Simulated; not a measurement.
A (100) slab of Cu (Fm-3m (No. 225)), 7 planes, outer planes Cu (top) and Cu (bottom), with 7 atoms (Cu7) in a surface cell of A = 6.588 Å², as cut from the bulk:

```yaml
crystal:
  lattice:
    - [2.56662, 0.00000, 0.00000]
    - [0.00000, 2.56662, 0.00000]
    - [0.00000, 0.00000, 25.88924]
  atoms:
    - { symbol: Cu, position: [0.50000, 0.50000, 0.28970] }
    - { symbol: Cu, position: [0.00000, 0.00000, 0.35980] }
    - { symbol: Cu, position: [0.50000, 0.50000, 0.42990] }
    - { symbol: Cu, position: [0.00000, 0.00000, 0.50000] }
    - { symbol: Cu, position: [0.50000, 0.50000, 0.57010] }
    - { symbol: Cu, position: [0.00000, 0.00000, 0.64020] }
    - { symbol: Cu, position: [0.50000, 0.50000, 0.71030] }
```

The calculation used DFT PBE, scalar-relativistic, plane waves, PAW. Plane waves to 420 eV, a k mesh through Γ of 13×13×1 on the computed 7-atom cell and Gaussian smearing (0.10 eV); no spin polarisation. The cell repeats along c with a dipole correction in the vacuum.

Against the same 7 atoms in the bulk, the slab as cut lies 1.222 eV higher and the relaxed slab 1.212 eV higher.

(1) Work out the surface energy before and after relaxation.

(2) A cut through this plane breaks about 4 nearest-neighbour bonds a surface cell. What does each broken bond cost, before relaxation?

(3) What is the ideal work of this cut, per area?

Answers

(1) The slab has two faces, so γ = (E_slab − N·E_bulk)/(2A), the mean of both. As cut: 1.222/(2 × 6.588) = 0.0927 eV/Å², and 1 eV/Å² = 16.02 J/m², so γ = 1.49 J/m². Relaxed: 1.212/(2 × 6.588) = 0.0920 eV/Å² = 1.47 J/m². Relaxation recovers 0.8 % of the cost of cutting.

(2) One cut makes two faces and costs 2γA = 1.222 eV, shared by 4 bonds: 0.31 eV a bond. In a metal this is less than the cohesive energy a bond, since the bonds that remain at the surface strengthen.

(3) Griffith's ideal work is 2γ: 2.97 J/m² if the new faces stay rigid, 2.95 J/m² if they relax. One thickness was run, 7 planes, so γ can still shift with it.

Nearly all the cost of this surface is electronic and already paid at the cut: relaxation lowers γ only from 1.49 to 1.47 J/m². Cu(100) is a fairly dense face, and its mobile sp electrons redistribute to screen the cut and smooth the charge density, leaving only weak forces on the ions. The 0.31 eV per broken bond reflects the many-body character of metallic cohesion. Band energy grows more slowly than linearly with coordination, so an atom that loses neighbours binds the remaining ones more strongly. The figure is therefore an average for this cut, not a transferable pair energy.

The relaxed value lies below the usual experimental estimates for copper, probably because PBE tends to underestimate the surface energies of metals. The ideal work is a thermodynamic lower bound for separating the crystal, not a measure of its toughness: in ductile copper, dislocations blunt a crack and plastic flow dissipates far more energy than the new faces store.

Cost: 5 of the runs behind this took 4 s to 2 min of wall time each (median 5.4 s), on one thread of AMD EPYC 9R45 (Zen 5) or Intel Xeon 6975P-C (Granite Rapids), where recorded. For example: PBE cell relaxation, 4.4 s; PBE single point (2 runs), 4 to 20 s each; PBE relaxation (7 atoms), 2 min. Launch command of the longest: `dft run input.yaml --threads 1 --pin off --max-ram 2560MiB --backend cpu --events-out ev --progress --plain --runs-dir out`. The times give a sense of scale, and aren't a controlled comparison. Some hosts were shared, and the program was a development build.
